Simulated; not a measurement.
## Symmetry broken, then relaxed in AlCu

All numbers below come from DFT PBEsol, scalar-relativistic, plane waves, PAW. Settings: plane waves to 420 eV, k-mesh 12×12×12 (Γ-centred), Gaussian smearing 0.15 eV. No spin polarisation. Energies are free energies at this smearing, counted from the undisturbed cell; pressure is positive in compression.

The undisturbed cell (relaxed at this level; it needn't be the usual structure):

```
Al Cu
1.0
     2.95600    0.00000    0.00000
     0.00000    2.95600    0.00000
     0.00000    0.00000    2.95600
Al Cu
1 1
Direct
  0.00000 0.00000 0.00000
  0.50000 0.50000 0.50000
```

The atoms are displaced (Å, in the unstrained cell):

```
atom ux uy uz
 Al1   0.047  -0.048  -0.134
 Cu2  -0.047   0.048   0.134
```

Cell and atoms are then relaxed.

Does the relaxation return to the undisturbed structure?

Yes (up to a choice of domain or origin): same space group and volume, and an energy 0.0 meV/atom from it. The disturbance itself cost 106.5 meV/atom. The final space group reads Pm-3m (tolerance 0.05 Å) and the volume changes by -0.05 %.

Final structure:

```yaml
crystal:
  lattice:
    - [2.95405, 0.00017, 0.00014]
    - [0.00017, 2.95405, -0.00014]
    - [0.00014, -0.00014, 2.95855]
  atoms:
    - { symbol: Al, position: [0.00000, 0.00000, 0.00000] }
    - { symbol: Cu, position: [0.50000, 0.50000, 0.50000] }
```

The relaxation, step by step (energy from the first step; small jumps at an unchanged geometry come where the plane waves are selected anew for the new cell):

```tsv
step	ΔE (meV/atom)	largest force component (eV/Å)	pressure (GPa)
1	0.0	1.283	4.63
2	-54.4	0.886	3.17
3	-104.7	0.010	-1.98
4	-106.4	0.001	0.01
5	-106.5	0.000	-0.01
6	-106.5	0.000	-0.01
```

Cost: 3 runs of about 3.1 core-minutes in all, on Intel Xeon Platinum 8375C (Ice Lake) (shared hosts).